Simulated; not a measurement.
DyBi: single point with PBE

DyBi:

```xyz
2
Lattice="0.0000 3.1547 3.1547 3.1547 0.0000 3.1547 3.1547 3.1547 0.0000" Properties=species:S:1:pos:R:3 pbc="T T T"
Bi    0.0066    0.0191   -0.0047
Dy    3.1822    3.1370    3.1716
```

The cell is a database's computed one.

The cell isn't the ideal one: atoms moved at random, drawn with an rms of 0.05 Å.

| Item | Value |
| --- | --- |
| Program | unnamed code |
| Task | single point |
| Functional | PBE |
| Potentials or basis | built-in PAW |
| Cutoff | 420 eV (not typed: the program's choice for these potentials) |
| k mesh | 7 × 7 × 7 |
| Occupations | fermi-dirac, width 0.05 eV |
| Spin | collinear spin, ferromagnetic start |
| Starting moments | [0.0, 5.0] μB |

* Pressure: 2.4 GPa
* Band gap on the k mesh: none (metal or under the smearing width)
* Net moment: 4.75 μB per cell
* Absolute moment: 4.76 μB per cell
* Site moments: Bi +0.00; Dy +4.69 μB

Stress tensor (GPa, compression positive):
```
 2.41 -0.22  0.23
-0.22  2.47 -0.22
 0.23 -0.22  2.41
```

Levels at points of the mesh, in eV from the Fermi level:
Spin up:
| k point | band 16 | band 17 | band 18 | band 19 | band 20 | band 21 | band 22 | band 23 | band 24 |
| --- | --- | --- | --- | --- | --- | --- | --- | --- | --- |
| (0.00, 0.00, 0.00) | -2.80 | -2.66 | 1.43 | 1.45 | 1.46 | 1.84 | 1.86 | 1.88 | 2.63 |
Spin down:
| k point | band 13 | band 14 | band 15 | band 16 | band 17 | band 18 | band 19 | band 20 |
| --- | --- | --- | --- | --- | --- | --- | --- | --- |
| (0.00, 0.00, 0.00) | -0.22 | 0.41 | 0.82 | 0.83 | 1.02 | 1.85 | 1.86 | 1.95 |

Wall time 100 s on 2 threads of Intel(R) Xeon(R) Platinum 8259CL CPU @ 2.50GHz (Skylake/Cascade Lake), on a shared host, peak memory 0.7 GiB.

Caveat: the magnetic or orbital state may not be the lowest; spin-orbit coupling is left out, which moves the levels of the heavy elements; without U or exact exchange the f levels are misplaced, which can close gaps and shift moments and volumes. The state reached can hang on the start; a lower one may exist.
